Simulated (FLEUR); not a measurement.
HgSe: equation of state with PW91

Crystal: HgSe.

```
Hg Se
1.0
     0.00000    3.03900    3.03900
     3.03900    0.00000    3.03900
     3.03900    3.03900    0.00000
Hg Se
1 1
Cartesian
  0.0000 0.0000 0.0000
  4.5585 4.5585 4.5585
```

| Item | Value |
| --- | --- |
| Program | FLEUR MaX-R8.1 (later development tree) |
| Task | equation of state |
| Functional | PW91 |
| Potentials or basis | all-electron |
| Basis | FLAPW |
| Kmax | 3.8 1/bohr |
| k mesh | 8 × 8 × 8 |
| Occupations | fermi-dirac, width 0.05 eV |
| Spin | no spin polarisation |

The equilibrium volume is 30.84 Å³/atom (rough: see the caveat) and the bulk modulus is 32 GPa (rough).

Energy against volume, from the lowest point:
| volume (Å³/atom) | energy (meV/atom) |
| --- | --- |
| 26.383 | 98.49 |
| 26.944 | 69.74 |
| 28.067 | 28.82 |
| 29.189 | 6.37 |
| 29.751 | 0.00 |

Caveat: the fit is doubtful: noisy points or a state that changes with volume; the minimum lies near or beyond the end of the volumes run; the plane-wave cutoff is short for the semicore states, which can make moduli rough. Spin-orbit coupling is left out, which matters for the levels of Hg.
